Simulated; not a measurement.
## H7Se2NO6: ¹⁴N nuclear quadrupole resonance

Cell: a computed structure from the Materials Project (it need not be an observed phase), atoms as given.

Space group P2_12_12_1 (No. 19); a = 5.9161, b = 6.5051, c = 17.9508 Å.

| site | Wyckoff | site symmetry | x | y | z |
| --- | --- | --- | --- | --- | --- |
| H1 | 4a | 1 | 0.1043 | 0.5854 | 0.1808 |
| H5 | 4a | 1 | 0.8811 | 0.5280 | 0.1241 |
| H9 | 4a | 1 | 0.8886 | 0.4383 | 0.2135 |
| H13 | 4a | 1 | 0.0681 | 0.3439 | 0.1488 |
| H17 | 4a | 1 | 0.3491 | 0.5371 | 0.8641 |
| H21 | 4a | 1 | 0.2355 | 0.6934 | 0.9982 |
| H25 | 4a | 1 | 0.0154 | 0.2655 | 0.7805 |
| Se29 | 4a | 1 | 0.5104 | 0.4279 | 0.0093 |
| Se33 | 4a | 1 | 0.9552 | 0.5572 | 0.8553 |
| N | 4a | 1 | 0.9853 | 0.4745 | 0.1671 |
| O41 | 4a | 1 | 0.7007 | 0.5994 | 0.0446 |
| O45 | 4a | 1 | 0.8242 | 0.6921 | 0.7872 |
| O49 | 4a | 1 | 0.5376 | 0.4469 | 0.9145 |
| O53 | 4a | 1 | 0.2393 | 0.5903 | 0.8235 |
| O57 | 4a | 1 | 0.2439 | 0.5528 | 0.0250 |
| O61 | 4a | 1 | 0.9214 | 0.2952 | 0.8271 |

One atom of each set is listed.

Level of theory: DFT, PBE, plane waves and PAW, scalar-relativistic, 420 eV cutoff, Γ-centred 4×4×2 k-points, Fermi–Dirac smearing 0.02 eV.

¹⁴N: I = 1, Q = 20.44 mb (year-2017 value). Static lattice, zero field.

Question: The simulated lines lie at 0.0319, 0.219, 0.251 MHz. What are |C_Q|, η and |V_zz| at N?

Answer: For I = 1 the lines are ν± = (3/4)|C_Q|(1 ± η/3) and ν₀ = |C_Q|η/2. Here |C_Q| = 0.313 MHz, η = 0.20 and |V_zz| = 0.63 × 10²¹ V/m². The calculation gives V_zz negative; the lines don't show the sign. The site has 4 H at 1.03–1.05 Å.

The largest force is 0.3 eV/Å, so the atoms aren't at the calculated equilibrium and relaxing them would move these values.

Run time: the run behind this (64 atoms in its input) needed 15 min (wall time) on one thread of Arm Neoverse N1, with a peak memory of 2.2 GiB. The command was `dft run input.yaml --threads 1 --pin off --max-ram 3072MiB --backend cpu --events-out ev --progress --plain --runs-dir out`. The host was shared with other jobs. The program was a development build.
